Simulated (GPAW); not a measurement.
Runs of GPAW 26.7.0 on HfTe2. It takes space group P-3m1 (No. 164, trigonal). The conventional cell has a = 3.992 Å, b = 3.992 Å, c = 7.032 Å, α = 90.00°, β = 90.00°, γ = 120.00°. Hf (site symmetry -3m) has 6 Te at 2.89 Å as nearest neighbours. Te (site symmetry 3m) is surrounded by 3 Hf at 2.89 Å. The cell is a database's computed one.

```csv
task,level,potentials or basis,spin,U,cell,band path,band points,spin axis theta (degrees),spin axis phi (degrees),soc after scf,gap on the mesh (eV),pressure (GPa),relaxed volume (Å³/atom),largest force (eV/Å)
band structure,LDA,"the program's PAW data sets (release 1.2.1) made for this functional, pw","SOC, no magnetisation",-,as given,"GMKGALHA,LM,KH",60,54.7,45,second variation,-,(b),-,0.23
relaxation of cell and atoms,PBEint,"PAW data sets generated in the run's folder for this functional, pw",off,-,relaxed,-,-,-,-,-,none,0.1,29.45,-
relaxation of cell and atoms,AM05+D4,"PAW data sets generated in the run's folder for this functional, pw",off,-,relaxed,-,-,-,-,-,none,0.0,27.88,-
band structure,vdW-DF,"GPAW PAW data sets (gpaw-data 1.2.1), pw","SOC, no magnetisation",-,as given,"GMKGALHA,LM,KH",100,90,45,second variation,-,-,-,0.57
band structure,r2SCAN+U,"GPAW PAW data sets (gpaw-data 1.2.1), pw",off,Hf d U = 4 eV,as given,"GMKGALHA,LM,KH",80,-,-,-,0.64,3.7,-,0.39
relaxation of cell and atoms,OLYP,"PAW data sets generated in the run's folder for this functional, pw",off,-,relaxed to 20 GPa,-,-,-,-,-,none,20.0,-,-
relaxation of cell and atoms,PBEsol+D3(BJ),"PAW data sets generated in the run's folder for this functional, pw",off,-,relaxed,-,-,-,-,-,none,0.0,26.52,0.01
band structure,PBE,"GPAW PAW data sets (gpaw-data 1.2.1), pw","SOC, no magnetisation",-,as given,"GMKGALHA,LM,KH",80,0,0,second variation,-,0.5,-,0.22
band structure,LDA,"JTH PAW 2.0, LDA, pw",off,-,as given,"GMKGALHA,LM,KH",60,-,-,-,-,-3.8,-,0.20
band structure,RPBE,"the program's PAW data sets (release 1.2.1) made for this functional, pw","SOC, no magnetisation",-,as given,"GMKGALHA,LM,KH",80,90,0,second variation,-,2.3,-,(a)
```

Alike in all rows: k mesh 6 × 6 × 3; cutoff (eV) 600; smearing fermi-dirac 0.05 eV.

Q: Fill in the values left out.

A: (a) 0.33; (b) -3.9.

Caveats: spin-orbit coupling was added after a scalar SCF, so levels and gaps hold it while energy, forces, pressure and moments don't (some runs); this program's spin-orbit splittings come out too wide for heavy elements (some runs); the real-space grid changes only in steps as the cell moves (some runs); this functional lacks dispersion, which binds the layers, so the pressure and a relaxed spacing across them are unreliable (some runs); the PAW data sets were made with another functional, which shifts forces and pressure a little (some runs); spin-orbit coupling is left out, which moves the levels of the heavy elements (some runs); the volume moved by over 15 % at a fixed basis, so the end points are rough (some runs).

A k mesh can miss the band edges, and rows without SOC leave out spin-orbit coupling on Hf, Te.

A gap of «none» marks a metal or a gap under the smearing width.

Run times: 10 timed runs behind this (inputs of 3 atoms) took 47 s to 10 min of wall time each (median 1.7 min), on one thread of various Arm Neoverse and Intel Xeon processors. For example: RPBE band structure, 57 s; vdW-DF band structure, 68 s; PBE band structure, 95 s; r2SCAN+U band structure, 2.8 min; AM05+D4 cell relaxation, 5.7 min; PBEint cell relaxation, 10 min. The times give a sense of scale, and aren't a controlled comparison. The hosts were shared with other jobs.
